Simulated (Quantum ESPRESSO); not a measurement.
# TiSeS in Quantum ESPRESSO: a series of runs, part 2 of 3

Quantum ESPRESSO 7.5. The steps go on from the part before.

## 3. Work function, AM05

pw.in

```
&CONTROL
  calculation = 'scf'
  prefix = 'pwscf'
  outdir = './tmp'
  pseudo_dir = './pseudo'
  tprnfor = .true.
  disk_io = 'low'
  tefield = .true.
  dipfield = .true.
/
&SYSTEM
  ibrav = 0
  celldm(1) = 8
  nat = 6
  ntyp = 3
  ecutwfc = 70
  nbnd = 33
  input_dft = 'XC-000I-000I-120L-135L-000I-000I'
  occupations = 'smearing'
  smearing = 'fd'
  degauss = 0.00367493
  edir = 3
  emaxpos = 0.9792
  eopreg = 0.0415
  eamp = 0
/
&ELECTRONS
  conv_thr = 6d-09
  electron_maxstep = 150
  mixing_beta = 0.3
  mixing_mode = 'local-TF'
/
ATOMIC_SPECIES
S     32.0600 S_ONCV_PBE-1.2.upf
Ti    47.8670 Ti_ONCV_PBE-1.2.upf
Se    78.9710 Se_ONCV_PBE-1.2.upf
CELL_PARAMETERS alat
  0.8239838915047   0.0000000000000   0.0000000000000
 -0.4119919457680   0.7135909823476   0.0000000000000
  0.0000000000000   0.0000000000000   5.6933203013439
ATOMIC_POSITIONS crystal
S      0.0000000000    0.0000000000    0.3111748765
Ti     0.3333333300    0.6666666600    0.3663613923
Se     0.6666666700    0.3333333400    0.4323384535
S      0.0000000000    0.0000000000    0.5676615465
Ti     0.3333333300    0.6666666600    0.6228480622
Se     0.6666666700    0.3333333400    0.6888251235
K_POINTS automatic
9 9 1 0 0 0
```

pp_density.in

```
&INPUTPP
  prefix = 'pwscf'
  outdir = './tmp'
  filplot = 'density.dat'
  plot_num = 0
/
&PLOT
  nfile = 1
  filepp(1) = 'density.dat'
  iflag = 3
  output_format = 6
  fileout = 'density.cube'
/
```

pp_potential.in

```
&INPUTPP
  prefix = 'pwscf'
  outdir = './tmp'
  filplot = 'potential.dat'
  plot_num = 11
/
&PLOT
  nfile = 1
  filepp(1) = 'potential.dat'
  iflag = 3
  output_format = 6
  fileout = 'potential.cube'
/
```

pp_elf.in

```
&INPUTPP
  prefix = 'pwscf'
  outdir = './tmp'
  filplot = 'elf.dat'
  plot_num = 8
/
&PLOT
  nfile = 1
  filepp(1) = 'elf.dat'
  iflag = 3
  output_format = 6
  fileout = 'elf.cube'
/
```

Potentials or basis: SG15 PBE 1.2.

Command:

```
$ OMP_NUM_THREADS=1 mpirun -n 2 pw.x -nk 2 -in pw.in > pw.out
$ OMP_NUM_THREADS=1 mpirun -n 1 pp.x -in pp_density.in > pp_density.out
$ OMP_NUM_THREADS=1 mpirun -n 1 pp.x -in pp_potential.in > pp_potential.out
$ OMP_NUM_THREADS=1 mpirun -n 1 pp.x -in pp_elf.in > pp_elf.out
```

pw.out:

```text
This program is part of the open-source Quantum ESPRESSO suite
     for quantum simulation of materials; please cite
         "P. Giannozzi et al., J. Phys.:Condens. Matter 21 395502 (2009);
         "P. Giannozzi et al., J. Phys.:Condens. Matter 29 465901 (2017);
         "P. Giannozzi et al., J. Chem. Phys. 152 154105 (2020);
     in publications or presentations arising from this work. More details at

     Presently no symmetry can be used with electric field

     IMPORTANT: XC functional enforced from input :
     Exchange-correlation= XC-000I-000I-120L-135L-000I-000I
                           (   0   0 120 135   0   0   0)
     Any further DFT definition will be discarded
     Please, verify this is what you really want

     K-points division:     npool     =       2
     Subspace diagonalization in iterative solution of the eigenvalue problem:
     a serial algorithm will be used

     G-vector sticks info
[... 522 lines left out ...]
     1.4661   1.4661   1.4696   1.4696   2.0313   2.2629   4.6632   4.6632
     4.7451
[... 315 lines left out ...]
   -56.5788 -56.5721 -32.8002 -32.7963 -32.7368 -32.7328 -32.7145 -32.7045
   -11.3876 -11.3237 -11.0907 -11.0390  -3.7637  -3.6945  -3.1285  -2.9322
    -2.0928  -1.8225  -1.8022  -1.7232  -0.8910  -0.7487  -0.6970  -0.5256
     1.4919   1.6044   2.4381   2.4885   2.7011   2.7625   4.0332   4.1560
     4.6374

     the Fermi energy is     1.0683 ev

!    total energy              =    -309.31702917 Ry
     estimated scf accuracy    <          4.9E-09 Ry
     smearing contrib. (-TS)   =      -0.00077667 Ry
     internal energy E=F+TS    =    -309.31625250 Ry

     The total energy is F=E-TS. E is the sum of the following terms:
     one-electron contribution =   -1788.14570030 Ry
     hartree contribution      =     895.83118825 Ry
     xc contribution           =     -45.05471396 Ry
     ewald contribution        =     628.05297257 Ry
     electric field correction =       0.00000094 Ry

     convergence has been achieved in  21 iterations

     Forces acting on atoms (cartesian axes, Ry/au):

     atom    1 type  1   force =     0.00000000    0.00000010    0.00400929
     atom    2 type  2   force =    -0.00000006    0.00000027   -0.00745623
     atom    3 type  3   force =    -0.00000006   -0.00000000    0.00301428
     atom    4 type  1   force =     0.00000002   -0.00000013    0.00434160
     atom    5 type  2   force =     0.00000010   -0.00000011   -0.00838993
     atom    6 type  3   force =    -0.00000001   -0.00000012    0.00448099

     Total force =     0.013787     Total SCF correction =     0.000155

=------------------------------------------------------------------------------=
   JOB DONE.
=------------------------------------------------------------------------------=
```

pp_density.out:

```text
This program is part of the open-source Quantum ESPRESSO suite
     for quantum simulation of materials; please cite
         "P. Giannozzi et al., J. Phys.:Condens. Matter 21 395502 (2009);
         "P. Giannozzi et al., J. Phys.:Condens. Matter 29 465901 (2017);
         "P. Giannozzi et al., J. Chem. Phys. 152 154105 (2020);
     in publications or presentations arising from this work. More details at

[... 34 lines left out ...]
     Writing data to file  density.dat
     Reading data from file  density.dat

     Writing data to be plotted to file density.cube
     Plot Type: 3D                     Output format: Gaussian cube

=------------------------------------------------------------------------------=
   JOB DONE.
=------------------------------------------------------------------------------=
```

pp_potential.out:

```text
This program is part of the open-source Quantum ESPRESSO suite
     for quantum simulation of materials; please cite
         "P. Giannozzi et al., J. Phys.:Condens. Matter 21 395502 (2009);
         "P. Giannozzi et al., J. Phys.:Condens. Matter 29 465901 (2017);
         "P. Giannozzi et al., J. Chem. Phys. 152 154105 (2020);
     in publications or presentations arising from this work. More details at

[... 43 lines left out ...]
     Writing data to file  potential.dat
     Reading data from file  potential.dat

     Writing data to be plotted to file potential.cube
     Plot Type: 3D                     Output format: Gaussian cube

=------------------------------------------------------------------------------=
   JOB DONE.
=------------------------------------------------------------------------------=
```

Run time: 6.3 min. Hardware: 2 MPI ranks of Arm Neoverse V2, shared host; peak memory 0.78 GiB.

Results:

```yaml
Free_energy: -4208.4726 eV
Largest_force: 0.216 eV/Å
Band_gap_on_the_k_mesh: none (metal or under the smearing width)
Dipole_across_the_slab: 0.03 D
Work_function_of_the_upper_face: 5.35 eV
Work_function_of_the_lower_face: 5.45 eV
```

Forces in eV/Å, atoms in the order of the input:
```
S    0.000  0.000  0.103
Ti   0.000  0.000 -0.192
Se   0.000  0.000  0.078
S    0.000  0.000  0.112
Ti   0.000  0.000 -0.216
Se   0.000  0.000  0.115
```

Caveat: the potentials were made for another functional, which shifts forces and pressure.

## 4. Work function, WC

Changes to pw.in since step 3:

```diff
@@ -17,3 +17,3 @@
   nbnd = 33
-  input_dft = 'XC-000I-000I-120L-135L-000I-000I'
+  input_dft = 'wc'
   occupations = 'smearing'
```

pp_density.in is that of step 3.

pp_potential.in is that of step 3.

pp_elf.in is that of step 3.

Potentials or basis: SG15 PBE 1.2.

Command:

```
$ OMP_NUM_THREADS=1 mpirun -n 2 pw.x -nk 2 -in pw.in > pw.out
$ OMP_NUM_THREADS=1 mpirun -n 1 pp.x -in pp_density.in > pp_density.out
$ OMP_NUM_THREADS=1 mpirun -n 1 pp.x -in pp_potential.in > pp_potential.out
$ OMP_NUM_THREADS=1 mpirun -n 1 pp.x -in pp_elf.in > pp_elf.out
```

pw.out:

```text
This program is part of the open-source Quantum ESPRESSO suite
     for quantum simulation of materials; please cite
         "P. Giannozzi et al., J. Phys.:Condens. Matter 21 395502 (2009);
         "P. Giannozzi et al., J. Phys.:Condens. Matter 29 465901 (2017);
         "P. Giannozzi et al., J. Chem. Phys. 152 154105 (2020);
     in publications or presentations arising from this work. More details at

     Presently no symmetry can be used with electric field

     IMPORTANT: XC functional enforced from input :
     Exchange-correlation= WC
                           (   1   4  11   4   0   0   0)
     Any further DFT definition will be discarded
     Please, verify this is what you really want

     K-points division:     npool     =       2
     Subspace diagonalization in iterative solution of the eigenvalue problem:
     a serial algorithm will be used

     G-vector sticks info
     --------------------
     sticks:   dense  smooth     PW     G-vecs:    dense   smooth      PW
     Sum         847     847    253               135933   135933   22705

     Using Slab Decomposition

     bravais-lattice index     =            0
     lattice parameter (alat)  =       8.0000  a.u.
     unit-cell volume          =    1713.9717 (a.u.)^3
     number of atoms/cell      =            6
     number of atomic types    =            3
     number of electrons       =        48.00
     number of Kohn-Sham states=           33
     kinetic-energy cutoff     =      70.0000  Ry
     charge density cutoff     =     280.0000  Ry
     scf convergence threshold =      6.0E-09
     mixing beta               =       0.3000
     number of iterations used =            8  local-TF  mixing
     Exchange-correlation= WC
                           (   1   4  11   4   0   0   0)

     celldm(1)=   8.000000  celldm(2)=   0.000000  celldm(3)=   0.000000
     celldm(4)=   0.000000  celldm(5)=   0.000000  celldm(6)=   0.000000

     crystal axes: (cart. coord. in units of alat)
               a(1) = (   0.823984   0.000000   0.000000 )
               a(2) = (  -0.411992   0.713591   0.000000 )
               a(3) = (   0.000000   0.000000   5.693320 )

     reciprocal axes: (cart. coord. in units 2 pi/alat)
               b(1) = (  1.213616  0.700682 -0.000000 )
               b(2) = (  0.000000  1.401363  0.000000 )
               b(3) = (  0.000000 -0.000000  0.175644 )

     PseudoPot. # 1 for S  read from file:
     S_ONCV_PBE-1.2.upf
[... 43 lines left out ...]
         2        Ti     tau(   2) = (  -0.0000000   0.4757273   2.0858128  )
         3        Se     tau(   3) = (   0.4119919   0.2378637   2.4614413  )
         4        S      tau(   4) = (   0.0000000   0.0000000   3.2318790  )
         5        Ti     tau(   5) = (  -0.0000000   0.4757273   3.5460735  )
         6        Se     tau(   6) = (   0.4119919   0.2378637   3.9217021  )

     number of k points=    41  Fermi-Dirac smearing, width (Ry)=  0.0037
                       cart. coord. in units 2pi/alat
        k(    1) = (   0.0000000   0.0000000   0.0000000), wk =   0.0246914
        k(    2) = (   0.0000000   0.1557070   0.0000000), wk =   0.0493827
        k(    3) = (   0.0000000   0.3114140   0.0000000), wk =   0.0493827
        k(    4) = (   0.0000000   0.4671210   0.0000000), wk =   0.0493827
        k(    5) = (   0.0000000   0.6228280   0.0000000), wk =   0.0493827
        k(    6) = (   0.1348462   0.0778535   0.0000000), wk =   0.0493827
[... 33 lines left out ...]
        k(   40) = (   0.5393849   0.0000000   0.0000000), wk =   0.0493827
        k(   41) = (   0.5393849   0.1557070   0.0000000), wk =   0.0493827

     Dense  grid:   135933 G-vectors     FFT dimensions: (  36,  36, 243)

     Initial potential from superposition of free atoms

     starting charge      47.7240, renormalised to      48.0000

     negative rho (up, down):  4.211E-04 0.000E+00

     Adding external electric field

     Computed dipole along edir(3) :
        Dipole                0.0221 Ry au,          0.0561 Debye
        Dipole field          0.0002 Ry au,

        Potential amp.       -0.0141 Ry
        Total length         43.6564 bohr

     Starting wfcs are random

     Self-consistent Calculation

     iteration #  1     ecut=    70.00 Ry     beta= 0.30
     Davidson diagonalization with overlap
     ethr =  1.00E-02,  avg # of iterations = 15.3

     negative rho (up, down):  3.925E-05 0.000E+00
[... 327 lines left out ...]
        Potential amp.       -0.0072 Ry
        Total length         43.6564 bohr

     End of self-consistent calculation

          k = 0.0000 0.0000 0.0000 ( 16975 PWs)   bands (ev):

   -56.6790 -56.6723 -32.8754 -32.8655 -32.8525 -32.8525 -32.8484 -32.8484
   -12.7790 -12.6802 -11.6680 -11.5201  -3.9573  -3.4323  -1.8053  -1.8053
    -1.7898  -1.7898  -0.8952   0.0002   1.2394   1.2394   1.2842   1.2842
     1.3725   1.3725   1.3763   1.3763   1.9430   2.1768   4.5548   4.5550
     4.6368
[... 315 lines left out ...]
   -56.6706 -56.6639 -32.9435 -32.9395 -32.8809 -32.8768 -32.8555 -32.8455
   -11.4887 -11.4252 -11.1970 -11.1446  -3.8375  -3.7690  -3.2083  -3.0081
    -2.1730  -1.9062  -1.8874  -1.8033  -0.9748  -0.8304  -0.7806  -0.6069
     1.4035   1.5169   2.3360   2.3867   2.6009   2.6637   3.9118   4.0391
     4.5113

     the Fermi energy is     0.9832 ev

!    total energy              =    -309.74055630 Ry
     estimated scf accuracy    <          4.3E-09 Ry
     smearing contrib. (-TS)   =      -0.00077783 Ry
     internal energy E=F+TS    =    -309.73977847 Ry

     The total energy is F=E-TS. E is the sum of the following terms:
     one-electron contribution =   -1788.24888876 Ry
     hartree contribution      =     895.96796029 Ry
     xc contribution           =     -45.51182350 Ry
     ewald contribution        =     628.05297257 Ry
     electric field correction =       0.00000093 Ry

     convergence has been achieved in  20 iterations

     Forces acting on atoms (cartesian axes, Ry/au):

     atom    1 type  1   force =    -0.00000009    0.00000002    0.00378774
     atom    2 type  2   force =     0.00000001    0.00000004   -0.00751291
     atom    3 type  3   force =    -0.00000004   -0.00000005    0.00606165
     atom    4 type  1   force =     0.00000013    0.00000006    0.00163081
     atom    5 type  2   force =     0.00000002    0.00000002   -0.00882136
     atom    6 type  3   force =    -0.00000003   -0.00000010    0.00485408

     Total force =     0.014546     Total SCF correction =     0.000184

=------------------------------------------------------------------------------=
   JOB DONE.
=------------------------------------------------------------------------------=
```

pp_density.out:

```text
This program is part of the open-source Quantum ESPRESSO suite
     for quantum simulation of materials; please cite
         "P. Giannozzi et al., J. Phys.:Condens. Matter 21 395502 (2009);
         "P. Giannozzi et al., J. Phys.:Condens. Matter 29 465901 (2017);
         "P. Giannozzi et al., J. Chem. Phys. 152 154105 (2020);
     in publications or presentations arising from this work. More details at

     IMPORTANT: XC functional enforced from input :
     Exchange-correlation= WC
                           (   1   4  11   4   0   0   0)
     Any further DFT definition will be discarded
     Please, verify this is what you really want

     G-vector sticks info
     --------------------
     sticks:   dense  smooth     PW     G-vecs:    dense   smooth      PW
     Sum         847     847    253               135933   135933   22705

     Using Slab Decomposition

     Adding external electric field

     Computed dipole along edir(3) :
        Dipole                0.0113 Ry au,          0.0286 Debye
        Dipole field          0.0001 Ry au,

        Potential amp.       -0.0072 Ry
        Total length         43.6564 bohr

     Calling punch_plot, plot_num =   0
     Writing data to file  density.dat
     Reading data from file  density.dat

     Writing data to be plotted to file density.cube
     Plot Type: 3D                     Output format: Gaussian cube

=------------------------------------------------------------------------------=
   JOB DONE.
=------------------------------------------------------------------------------=
```

Wall time 6.1 min (2 MPI ranks of Arm Neoverse V2, shared host); peak memory 0.8 GiB.

Results:

```yaml
Free_energy: -4214.2350 eV
Largest_force: 0.227 eV/Å
Band_gap_on_the_k_mesh: none (metal or under the smearing width)
Dipole_across_the_slab: 0.03 D
Work_function_of_the_upper_face: 5.43 eV
Work_function_of_the_lower_face: 5.53 eV
```

Forces in eV/Å, atoms in the order of the input:
```
S    0.000  0.000  0.097
Ti   0.000  0.000 -0.193
Se   0.000  0.000  0.156
S    0.000  0.000  0.042
Ti   0.000  0.000 -0.227
Se   0.000  0.000  0.125
```

Levels at points of the mesh, in eV from the Fermi level:
```tsv
k point	band 21	band 22	band 23	band 24	band 25	band 26	band 27	band 28
(0.00, 0.00, 0.00)	0.26	0.26	0.30	0.30	0.39	0.39	0.39	0.39
```

Caveat: the potentials were made for another functional, which shifts forces and pressure.

[end of part 2 of 3]
